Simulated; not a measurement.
Runs of the program on AgO. Symmetry: F-43m, No. 216, cubic system. The conventional cell has a = 4.816 Å, b = 4.816 Å, c = 4.816 Å, α = 90.00°, β = 90.00°, γ = 90.00°. Ag (site symmetry -43m) is surrounded by 4 O at 2.09 Å. O (site symmetry -43m) has 4 Ag at 2.09 Å as nearest neighbours.

```tsv
task	level	U	cell	k mesh	cutoff (eV)	smearing	start of the occupations	double counting	hubbard projectors	basis error allowed	mesh quality	gap on the mesh (eV)	pressure (GPa)
single point	PBE	-	as given	5 × 5 × 5	347	fermi-dirac 0.03 eV	-	-	-	0.003 eV/atom	coarse	none	(a)
band structure	PBEsol+D3(BJ)+U	Ag d U = 3.5 eV	as given	10 × 10 × 10	364	fermi-dirac 0.05 eV	auto	fll	ortho-atomic	0.002 eV/atom	not flagged	-	11.0
single point	PBE	-	atoms moved at random, drawn with an rms of 0.05 Å	10 × 10 × 10	412	fermi-dirac 0.05 eV	-	-	-	0.001 eV/atom	not flagged	none	18.3
single point	PBE	-	as given	10 × 10 × 10	393	fermi-dirac 0.05 eV	-	-	-	0.001 eV/atom	not flagged	none	18.1
```

Alike in all rows: potentials or basis all-electron LAPW, scalar-relativistic; no spin polarisation.

Q: Fill in the values left out.

A: (a) 18.0.

Caveats: some runs use coarse meshes; an odd number of electrons without spin polarisation forces a metal; a magnetic or distorted state may lie lower; so large a pressure means that the cell lies far from this level's equilibrium, or that cutoff or potentials fall short (some runs); U is the effective U less J, on atomic orbitals that reach past the spheres (some runs); U without spin polarisation on a metal has little footing (some runs); pairwise dispersion overbinds metals, which lowers pressure and volume (some runs).

A k mesh can miss the band edges, and the runs leave out spin-orbit coupling on Ag.

A gap of «none» marks a metal or a gap under the smearing width.

The runs don't all hold the same shells in valence.

Wall-clock times with 2 atoms in the input: PBE single point (3 runs), 5.1 s to 4.1 min each; PBEsol+D3(BJ)+U band structure, 29 s. They ran on one thread of Arm Neoverse V1. Launch command: `dft run input.yaml --threads 1 --pin off --max-ram 2560MiB --backend cpu --events-out ev --progress --plain --runs-dir out`. The times give a sense of scale, and aren't a controlled comparison. The hosts were shared, and the program was a development build.
